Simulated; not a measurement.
Debugging a dielectric-dependent hybrid calculation of GaN, space group F-43m (the DFT code, driven from Python).

`run_ddh.py`:
```python
# -*- coding: utf-8 -*-
"""A hybrid whose exact exchange is one over the dielectric constant of GaN."""

import dft
import numpy as np
from pymatgen.core import Lattice, Structure
from pymatgen.io.ase import AseAtomsAdaptor

ECUT = 510
KMESH = (6, 6, 6)
TOLERANCE = 1e-09
OCCUPATIONS = "fixed"


def count_gap(report):
    # lowest empty less highest filled band, counting bands; zero where they overlap
    return max(report.get("gap_by_band_count_ev") or 0.0, 0.0)

pmg_structure = Structure(
    Lattice([(0.0, 2.253501, 2.253501), (2.253501, 0.0, 2.253501), (2.253501, 2.253501, 0.0)]),
    ["Ga", "N"],
    [
        (0.0, 0.0, 0.0),
        (0.75, 0.75, 0.75),
    ],
)
gan = dft.Crystal.from_ase(pmg_structure)

model = (
    gan.calculation()
    .basis(ECUT)
    .kpoints(mesh=KMESH)
    .scf(tolerance=TOLERANCE)
    .occupations(OCCUPATIONS)
    .band_table()
)
semilocal = model.functional("pbesol").run(threads=1).report
hybrid = model.functional(exchange="pbesol", correlation="pbesol", exact_fraction="inverse_dielectric").run(threads=1).report
alpha = hybrid["hybrid"]["exact_exchange_fraction"]
print(f"fraction of exact exchange {alpha:.4f}, so eps_inf = {1 / alpha:.2f}")
print(f"gap by band count: {count_gap(semilocal):.3f} eV semilocal, {count_gap(hybrid):.3f} eV hybrid")
```

Running `python run_ddh.py` prints:
```text
Traceback (most recent call last):
  File "run_ddh.py", line 27, in <module>
    gan = dft.Crystal.from_ase(pmg_structure)
  ...
dft.errors.InputError: Crystal.from_ase: atoms is an ASE Atoms, got a Structure
```
(Library frames cut from the traceback.)

What is wrong, and how is it mended?

The fault: a pymatgen structure is passed where ASE atoms are read. The correction:

```diff
--- before
+++ after
@@ -26,3 +26,3 @@
 )
-gan = dft.Crystal.from_ase(pmg_structure)
+gan = dft.Crystal.from_ase(AseAtomsAdaptor.get_atoms(pmg_structure))
```

The mended script runs so:

```console
$ python run_ddh.py
fraction of exact exchange 0.1654, so eps_inf = 6.05
gap by band count: 1.664 eV semilocal, 2.927 eV hybrid
```

What to keep in mind:
- The structure comes from a database of computed cells and needn't be a stable or known phase.
- Gaps and levels are Kohn-Sham values on a finite set of k-points, without spin-orbit coupling.
- The gaps are those of a coarse mesh; the run finds the dielectric constant of the semilocal functional on meshes of its own.
- Hardware and time: 32 s on 1 thread of Arm Neoverse V1, with other jobs on the host, peak memory 1.2 GiB.
